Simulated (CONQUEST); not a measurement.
# SnSe2 (P-3m1) in CONQUEST: further runs

The runs below take SnSe2 through single point, with PBE.

Everything below comes from runs of CONQUEST 1.3. Logs are shortened: lines on timing, memory, paths and dates and some standing lists are left out, and cuts for length are marked.

**The experiment to reproduce.**

“Temperature Dependent Excitonic Transition Energy and Enhanced Electron-Phonon Coupling in Layered Ternary SnS2-xSex Semiconductors with Fully Tunable Stoichiometry”, 2021, pmc:8069899 reports, for a bulk crystal of SnSe2 at 300 K: band gap 1.207 eV (an exciton energy, a little under the gap).

The results are compared with them further down.

## Step 1: The crystal as given

The structure is trigonal, space group P-3m1 (No. 164). The conventional cell has a = 3.811 Å, b = 3.811 Å, c = 6.136 Å, α = 90.00°, β = 90.00°, γ = 120.00°. Around Sn (site symmetry -3m) lie 6 Se at 2.68 Å. Se (site symmetry 3m) is surrounded by 3 Sn at 2.68 Å.

## Step 2: Single point, PBE

Conquest_input

```
IO.Title SnSe2
IO.Coordinates coords.dat
IO.FractionalAtomicCoords T
IO.Iprint 2
IO.Iprint_init 1
General.NumberOfSpecies 2
General.PseudopotentialType hamann
AtomMove.TypeOfRun static
AtomMove.FullStress T
Grid.GridCutoff 120
DM.SolutionMethod diagon
Diag.MPMesh T
Diag.GammaCentred T
Diag.MPMeshX 4
Diag.MPMeshY 3
Diag.MPMeshZ 3
Diag.kT 0.00183747
minE.SCTolerance 1e-6
SC.MaxIters 100
IO.AtomChargeOutput T
%block ChemicalSpeciesLabel
1 118.710 Sn
2 78.960 Se
%endblock
```

coords.dat

```
    7.2017462609     0.0000000000     0.0000000000
    0.0000000000    11.5953595007     0.0000000000
    0.0000000000     0.0000000000    12.4737904279
6
  0.0000000000   0.0000000000   0.0000000000 1 T T T
  0.5000000000   0.0000000000   0.5000000000 1 T T T
  0.0000000000   0.7510000000   0.3333333330 2 T T T
  0.5000000000   0.7510000000   0.8333333330 2 T T T
  0.0000000000   0.2490000000   0.6666666670 2 T T T
  0.5000000000   0.2490000000   0.1666666670 2 T T T
```

Potentials or basis: PseudoDojo NC PBE, SZP, grid cutoff 120 Ha.

Run with:

```console
$ Conquest
```

Standard output:

```text
Simulation cell dimensions:     7.2017 a0 x    11.5954 a0 x    12.4738 a0

      Atomic coordinates (a0)
         Atom         X         Y         Z  Species
            1    0.0000    0.0000    0.0000        1
            2    3.6009    0.0000    6.2369        1
            3    0.0000    8.7081    4.1579        2
            4    3.6009    8.7081   10.3948        2
            5    0.0000    2.8872    8.3159        2
            6    3.6009    2.8872    2.0790        2

         Monkhorst-Pack mesh:   4 x   3 x   3 gamma-centred
        This calculation includes non-local pseudopotentials,
         with a maximum core radius of      7.58370955

    Job title: SnSe2
    Job to be run: static calculation

    Ground state search:
      Support functions represented with PAO basis
      1:1 PAO to SF mapping
      Non-spin-polarised electrons
      Solving for the K matrix using diagonalisation
      Using Fermi-Dirac smearing

    Integration grid size:     36 x   60 x   64

    Integration grid spacing:  0.200 a0 x 0.193 a0 x 0.195 a0

    Number of species:  2
    --------------------------------------------------------
    |   #  mass (au)  Charge (e)  SF Rad (a0)  NSF  Label  |
    --------------------------------------------------------
    |   1    118.710      14.000        7.802   14  Sn     |
    |   2     78.960      16.000        6.602   14  Se     |
    --------------------------------------------------------
          SCF tolerance:                 0.00000100
          SCF iterations:               100

    The functional used will be GGA PBE96

           radial cut-off to be used is taken to be max PAO cut-off radius for this species:    7.583710

           greatest ang. mom. for making density from PAOs:  2

           radial cut-off to be used is taken to be max PAO cut-off radius for this species:    6.366323

           greatest ang. mom. for making density from PAOs:  2
    Minimum blocs/proc is     2160. Maximum blocs/proc is     2160
    set_atom_dens: In set_atomic_density, electrons :      92.000000000000
 matrix_size & matrix_size_padH =           84          84

    Screened ion int: energy:    -487.006570620095 Ha

    new_SC_potl: Starting.  Tolerance:  0.10000E-05

    PulayMixSC: Starting Pulay mixing, A_up =  0.500 A_dn =  0.500
    PulayMixSC: Spin non-polarised calculation.
          Harris-Foulkes Energy            :      -642.547731693952755 Ha
          (TS=0 as O(N) or entropic contribution is negligible)
          DFT Total Energy                 :      -642.448462076710939 Ha
          Total number of electrons        :        91.999999999997769
    PulayMixSC: Pulay iteration     1 residual:              0.11934E-02
          Harris-Foulkes Energy            :      -642.515097636905921 Ha
          GroundState Energy (E-(1/2)TS)   :      -642.515106179840245 Ha
          Free Energy (E-TS)               :      -642.515114722774456 Ha
          DFT Total Energy                 :      -642.488502565814542 Ha
          Total number of electrons        :        92.000031812156905
    PulayMixSC: Pulay iteration     2 residual:              0.55611E-03
          Harris-Foulkes Energy            :      -642.507508378811622 Ha
          GroundState Energy (E-(1/2)TS)   :      -642.507510314018987 Ha
          Free Energy (E-TS)               :      -642.507512249226238 Ha
          DFT Total Energy                 :      -642.502771946774146 Ha
          Total number of electrons        :        92.000045417278983
    PulayMixSC: Pulay iteration     3 residual:              0.26677E-03
          Harris-Foulkes Energy            :      -642.505841979243201 Ha
          GroundState Energy (E-(1/2)TS)   :      -642.505846582375057 Ha
          Free Energy (E-TS)               :      -642.505851185507026 Ha
          DFT Total Energy                 :      -642.505709210710734 Ha
          Total number of electrons        :        92.000058972800417
    PulayMixSC: Pulay iteration     4 residual:              0.58424E-04
          Harris-Foulkes Energy            :      -642.505796997363177 Ha
          GroundState Energy (E-(1/2)TS)   :      -642.505801190431725 Ha
          Free Energy (E-TS)               :      -642.505805383500274 Ha
          DFT Total Energy                 :      -642.505795381369126 Ha
          Total number of electrons        :        92.000062599730214
    PulayMixSC: Pulay iteration     5 residual:              0.83346E-05
          Harris-Foulkes Energy            :      -642.505795681032055 Ha
          GroundState Energy (E-(1/2)TS)   :      -642.505799876586138 Ha
          Free Energy (E-TS)               :      -642.505804072140222 Ha
          DFT Total Energy                 :      -642.505795666358267 Ha
          Total number of electrons        :        92.000063586879548
    PulayMixSC: Pulay iteration     6 residual:              0.78875E-06
    PulayMixSC: Reached SCF tolerance of  0.78875E-06 after      6 iterations
      | Number of electrons      =        92.000064
      |* band energy as 2Tr[K.H] =      -109.193426498698003 Ha
      |  screened ion-ion energy =      -487.006570620094692 Ha
      |  Ha correction           =         1.445189584330696 Ha
      |  XC correction           =       -47.750981449226693 Ha
      | GS Energy as E-(1/2)TS   =      -642.505799876586138 Ha
      | Free Energy as E-TS      =      -642.505804072140222 Ha
      |* Harris-Foulkes energy   =      -642.505795681032055 Ha
      |* DFT total energy        =      -642.505795666358267 Ha
      |  estimated accuracy      =        -0.000000014673788 Ha

    force: Forces on atoms (Ha/a0)
    force:  Atom   X              Y              Z
    force:     1  -0.0000000000  -0.0000000000   0.0000000000
    force:     2   0.0000000000   0.0000000000  -0.0000000000
    force:     3  -0.0000000000  -0.0277715923  -0.0009521942
    force:     4   0.0000000000  -0.0277715923  -0.0009521942
    force:     5   0.0000000000   0.0277715923   0.0009521942
    force:     6   0.0000000000   0.0277715923   0.0009521942

    force: Maximum force :        0.02777159(Ha/a0) on atom         5 in y direction
    force: Force Residual:        0.02268873 Ha/a0
    force: Total stress:         -8.28153207     0.00000000     0.00000000 GPa
                             0.00000000    -9.69764921    -0.14421129
                             0.00000000    -0.14421129    -7.66134712
    force: Average pressure:      8.54684280 GPa

    force: Finished force
    get_E_and_F: Change in energy during last step of electronic optimisation:  0.13163E-05

    BIBLIOGRAPHY: Please consider citing the following references in the conquest.bib file

    CONQUEST:         Bowler2002pt, Miyazaki2004, Nakata2020
    Basis:            Bowler2019
    DM:               Bowler:2006xr
    Pseudopotentials: Hamann2013, Bowler2019
    XC functional:    Perdew1996
```

Run time: 38 s. Hardware: 1 thread of Intel Xeon Platinum 8259CL at 2.50GHz (Skylake/Cascade Lake), shared host; peak memory 0.67 GiB.

Results:

```
Free energy            : -17483.4736 eV
Pressure               : 8.5 GPa
Largest force          : 1.429 eV/Å
Band gap on the k mesh : 0.59 eV
Mulliken charges       : Sn +0.51; Se -0.26 e
```

Forces in eV/Å, atoms in the order of the input:
```
Sn   0.000  0.000  0.000
Sn   0.000  0.000  0.000
Se   0.000 -1.428 -0.049
Se   0.000 -1.428 -0.049
Se   0.000  1.428  0.049
Se   0.000  1.428  0.049
```

Caveat: the atomic basis is small; Mulliken charges move with the basis; spin-orbit coupling is left out, which moves the levels of the heavy elements; an odd mesh through Γ misses points on the zone boundary, where band edges often lie; this functional lacks dispersion, which binds the layers, so the pressure and a relaxed spacing across them are unreliable; the basis of atomic orbitals isn't converged, which shifts pressures, moduli and gaps; forces of over 1 eV/Å show positions far from the minimum, so gaps and moduli don't describe the material at rest.

## Step 3: Single point, PBE

Conquest_input, as its differences from that of step 2:

```diff
@@ -13,3 +13,3 @@
 Diag.GammaCentred T
-Diag.MPMeshX 4
+Diag.MPMeshX 5
 Diag.MPMeshY 3
```

coords.dat is that of step 2.

Potentials or basis: PseudoDojo NC PBE, SZP, grid cutoff 120 Ha.

Run with:

```console
$ Conquest
```

It took 37 s on 1 thread of Intel Xeon Platinum 8259CL at 2.50GHz (Skylake/Cascade Lake), shared host; peak memory 0.67 GiB.

It converged, with:

```
Free energy            : -17483.5221 eV
Pressure               : 8.5 GPa
Largest force          : 1.441 eV/Å
Band gap on the k mesh : 0.59 eV
Mulliken charges       : Sn +0.51; Se -0.26 e
```

Forces in eV/Å, atoms in the order of the input:
```
Sn   0.000  0.000  0.000
Sn   0.000  0.000  0.000
Se   0.000 -1.440 -0.042
Se   0.000 -1.440 -0.042
Se   0.000  1.440  0.042
Se   0.000  1.440  0.042
```

Stress tensor (GPa, compression positive):
```
7.80 0.00 0.00
0.00 9.77 0.11
0.00 0.11 7.79
```

Caveat: the atomic basis is small; Mulliken charges move with the basis; spin-orbit coupling is left out, which moves the levels of the heavy elements; an odd mesh through Γ misses points on the zone boundary, where band edges often lie; this functional lacks dispersion, which binds the layers, so the pressure and a relaxed spacing across them are unreliable; the basis of atomic orbitals isn't converged, which shifts pressures, moduli and gaps; forces of over 1 eV/Å show positions far from the minimum, so gaps and moduli don't describe the material at rest.

(Part 1 of 2 ends here.)
